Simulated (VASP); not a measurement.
Here is a VASP 6.6.1 calculation.

Contents of INCAR:

```
SYSTEM = Ti2O
ALGO = Fast
EDIFF = 1E-6
ENCUT = 520
GGA = PE
ISIF = 2
ISMEAR = -1
LASPH = .True.
LCHARG = .False.
LMAXMIX = 4
LREAL = .False.
LWAVE = .False.
NELM = 80
PREC = Accurate
SIGMA = 0.05
```

KPOINTS

```
k-points
0
Gamma
  10 10 6
  0 0 0
```

Contents of POSCAR:

```
Ti2O
1.0
    2.9194000000      0.0000000000      0.0000000000
   -1.4597000000      2.5282745638      0.0000000000
    0.0000000000      0.0000000000      4.7130000000
Ti O
2 1
Direct
    0.3333333333      0.6666666667      0.7212600000
    0.6666666667      0.3333333333      0.2787400000
    0.0000000000      0.0000000000      0.0000000000
```

The input KPOINTS_OPT:

```
path GMKGALHA,LM,KH
20
line-mode
reciprocal
 0.0000000000  0.0000000000  0.0000000000  G
 0.5000000000  0.0000000000  0.0000000000  M

 0.5000000000  0.0000000000  0.0000000000  M
 0.3333333333  0.3333333333  0.0000000000  K

 0.3333333333  0.3333333333  0.0000000000  K
 0.0000000000  0.0000000000  0.0000000000  G

 0.0000000000  0.0000000000  0.0000000000  G
 0.0000000000  0.0000000000  0.5000000000  A

 0.0000000000  0.0000000000  0.5000000000  A
 0.5000000000  0.0000000000  0.5000000000  L

 0.5000000000  0.0000000000  0.5000000000  L
 0.3333333333  0.3333333333  0.5000000000  H

 0.3333333333  0.3333333333  0.5000000000  H
 0.0000000000  0.0000000000  0.5000000000  A

 0.5000000000  0.0000000000  0.5000000000  L
 0.5000000000  0.0000000000  0.0000000000  M

 0.3333333333  0.3333333333  0.0000000000  K
 0.3333333333  0.3333333333  0.5000000000  H
```

Potentials or basis: VASP PAW PBE potentials, release 64 (Ti_sv, O).

The run is started by

```console
$ cat potpaw_PBE.64/Ti_sv/POTCAR potpaw_PBE.64/O/POTCAR > POTCAR
$ mpirun -np 1 vasp_std > vasp.out
```

Task: What does it give for the pressure?

Result: 12.1 GPa.

Task: What does it give for the largest force?

Result: 1.061 eV/Å.

Task: What does it give for the band gap along the path?

Result: None (metal or under the smearing width).

Levels at the corners of the path, in eV from the Fermi level:
| point | band 12 | band 13 | band 14 | band 15 | band 16 | band 17 | band 18 | band 19 |
| --- | --- | --- | --- | --- | --- | --- | --- | --- |
| Γ | -5.74 | -3.73 | -0.43 | 0.38 | 0.46 | 0.46 | 0.94 | 0.94 |
| M | -6.27 | -2.82 | -1.39 | -0.47 | 1.25 | 1.68 | 2.98 | 3.09 |
| M | -6.27 | -2.82 | -1.39 | -0.47 | 1.25 | 1.68 | 2.98 | 3.07 |
| K | -6.74 | -1.99 | -1.24 | -1.24 | 1.55 | 1.55 | 2.06 | 2.48 |
| K | -6.74 | -1.99 | -1.24 | -1.24 | 1.55 | 1.55 | 2.06 | 2.48 |
| Γ | -5.74 | -3.73 | -0.43 | 0.38 | 0.46 | 0.46 | 0.94 | 0.94 |
| Γ | -5.74 | -3.73 | -0.43 | 0.38 | 0.46 | 0.46 | 0.94 | 0.94 |
| A | -5.83 | -2.02 | -1.60 | 0.11 | 0.11 | 1.42 | 1.97 | 1.97 |
| A | -5.83 | -2.02 | -1.60 | 0.11 | 0.11 | 1.42 | 1.97 | 1.97 |
| L | -6.17 | -1.60 | -1.41 | -0.63 | -0.41 | 0.82 | 2.95 | 3.08 |
| L | -6.17 | -1.60 | -1.41 | -0.63 | -0.41 | 0.82 | 2.95 | 3.07 |
| H | -6.83 | -1.64 | -0.85 | -0.85 | 1.43 | 1.43 | 1.68 | 2.82 |
| H | -6.83 | -1.64 | -0.85 | -0.85 | 1.43 | 1.43 | 1.68 | 2.82 |
| A | -5.83 | -2.02 | -1.60 | 0.11 | 0.11 | 1.42 | 1.97 | 1.97 |
| L | -6.17 | -1.60 | -1.41 | -0.63 | -0.41 | 0.82 | 2.96 | 3.08 |
| M | -6.27 | -2.82 | -1.39 | -0.47 | 1.25 | 1.68 | 3.00 | 3.10 |
| K | -6.74 | -1.99 | -1.24 | -1.24 | 1.55 | 1.55 | 2.06 | 2.49 |
| H | -6.83 | -1.64 | -0.85 | -0.85 | 1.43 | 1.43 | 1.68 | 2.82 |

Caveat: semilocal functionals often make such compounds metallic where correlation or magnetic order opens a gap, which also shifts bond lengths; forces of over 1 eV/Å show positions far from the minimum, so gaps and moduli don't describe the material at rest.

Time and hardware: the PBE band structure behind this (3 atoms in its input) took 1.8 min of wall time on one MPI rank of Intel Xeon 6975P-C (Granite Rapids). The host was shared with other jobs, which can slow a run.
